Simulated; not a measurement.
Density of states of Al₄W (Cm, a = 5.280 Å, b = 17.822 Å, c = 5.242 Å, α = 90.00°, β = 100.00°, γ = 90.00°), in states per eV and primitive cell, averaged over bins of 0.5 eV. Theory: DFT PBE, scalar-relativistic, plane waves, PAW.

Plane waves to 420 eV, a k mesh through Γ of 8×8×8 on the computed 15-atom cell and Gaussian smearing (0.10 eV); no spin polarisation.

The cell is relaxed at this level. The states (both spins) are summed by tetrahedra on a 12×12×12 mesh at the self-consistent density. Energies are bin centres; the table starts no lower than −8 eV and ends at 6 eV, or lower where the solved bands end.

It is a metal at this level.

```
E − E_F (eV) total Al 3p W 5d Al 3s W 6s
       -7.80   2.72   1.48  0.09   0.92  0.18
       -7.30   3.28   1.80  0.16   1.09  0.17
       -6.80   3.31   1.82  0.22   1.07  0.14
       -6.30   3.89   2.11  0.35   1.24  0.13
       -5.80   4.48   2.34  0.54   1.40  0.12
       -5.30   4.95   2.49  0.83   1.44  0.13
       -4.80   4.94   2.35  1.01   1.36  0.16
       -4.30   5.69   2.39  1.44   1.61  0.17
       -3.80   5.39   2.47  1.43   1.21  0.20
       -3.30   5.90   2.88  1.71   1.04  0.18
       -2.80   7.03   3.50  2.31   0.94  0.17
       -2.30   8.50   3.94  3.45   0.84  0.12
       -1.80  11.32   4.91  5.22   0.86  0.11
       -1.30  11.09   4.52  5.46   0.78  0.09
       -0.80   9.73   4.06  4.78   0.56  0.07
       -0.30   7.45   2.72  3.98   0.44  0.05
        0.20   2.64   0.94  1.35   0.22  0.02
        0.70   3.94   1.79  1.52   0.37  0.07
        1.20   5.28   2.31  1.88   0.69  0.12
        1.70   7.29   3.04  2.53   1.06  0.24
        2.20   7.80   3.05  2.31   1.50  0.35
        2.70   8.22   3.19  1.97   1.78  0.54
        3.20   8.47   3.26  1.89   1.99  0.51
        3.70   8.42   3.38  1.82   2.00  0.33
        4.20   8.09   3.41  1.55   1.90  0.31
        4.70   8.32   3.74  1.42   1.75  0.30
        5.20   8.49   4.02  1.20   1.63  0.34
        5.70   8.13   3.98  0.96   1.47  0.30
```

The columns after the total are the main Löwdin projections on the occupied valence shells of the potentials; 2 others are left out. The rest of the total lies in those, in shells that are empty in the free atom, which aren't projected, and between the atoms.

Spin-orbit coupling is left out, which matters for the bands of heavy elements.

Whether Al4W exists in this form wasn't checked.

Cost: 1 run of about 25 core-minutes, on Arm Neoverse V1 (shared hosts).